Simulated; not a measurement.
## HgTe: energy above lowest point against volume scale

Results calculated with an electronic-structure code, not measured. Free energy against uniform scaling of the volume at fixed shape and fractions; periodic cell, basis, potentials, k mesh and filling as listed.

The cell before it is scaled or strained (space group P3_221, No. 154):
```
CELL_PARAMETERS angstrom
4.66290 0.00000 0.00000
-2.33150 4.03820 0.00000
0.00000 0.00000 10.40800
ATOMIC_POSITIONS crystal
Hg 0.68832 0.68832 0.00000
Hg 0.31168 0.00000 0.66667
Hg 0.00000 0.31168 0.33333
Te 0.51372 0.51372 0.50000
Te 0.48628 0.00000 0.16667
Te 0.00000 0.48628 0.83333
```

Settings of every row: functional LDA; dispersion none; potentials PAW; wave cutoff 500 eV; density cutoff 2000 eV; k mesh 6x6x2; k shift 0x0x0; occupations fixed; smearing width 0 eV; spin none.

Limits: no spin-orbit coupling, which can matter with elements this heavy; the cell comes from a prototype or a list of computed structures and needn't be the stable phase.

```csv
row,volume scale,V (Å³/atom),energy above lowest point (meV/atom)
1,0.88,28.744,15.3
2,0.92,30.05,0
3,0.96,31.357,?
4,1,32.663,23.9
5,1.04,33.97,54.9
6,1.08,35.276,94.7
7,1.12,36.583,141.1
```

Question: what energy above lowest point should row 3 give?

Worked fit of energy above lowest point. Take u = (V_r/V)^(2/3) − 1 with V_r = 33.316 Å³ an atom, which is twice the finite (Eulerian) strain; such expansions in the strain, on which the Birch-Murnaghan equation of state is built, carry the rest volume and the bulk modulus. The shown rows have u = 0.10341, 0.0712, 0.01328, -0.01288, -0.03739, -0.06046. Least squares give energy above lowest point = 38.14 − 1190.73 × u + 8808.2 × u² + 5522 × u³ meV/atom; a parabola predicts inner rows, each left out in turn, worse (root mean square 0.95 against 0.027 meV/atom). All shown rows lie on it to the printed digit. Its lowest point lies at u = 0.0638, or V = 30.37 Å³ an atom, and the curvature there gives the bulk modulus at fixed shape and fractions, B = (4/9)(1 + u)² E″(u)/V = 52.4 GPa. Letting shape and atoms relax would as a rule lower it, by much in layered, chain or molecular crystals. The withheld row has u = 0.04123, so the fit gives 38.14 − 1190.73 × (0.04123) + 8808.2 × (0.04123)² + 5522 × (0.04123)³ = 4.4 meV/atom.

The calculation gave 4.4 meV/atom. The fit meets it to the printed digit.

Timing: 7 timed runs behind this (inputs of 6 atoms) took 9.7 to 15 s of wall time each (median 11 s), on one thread of Intel Xeon at 2.3 GHz. The hosts were shared, and the program was a development build.
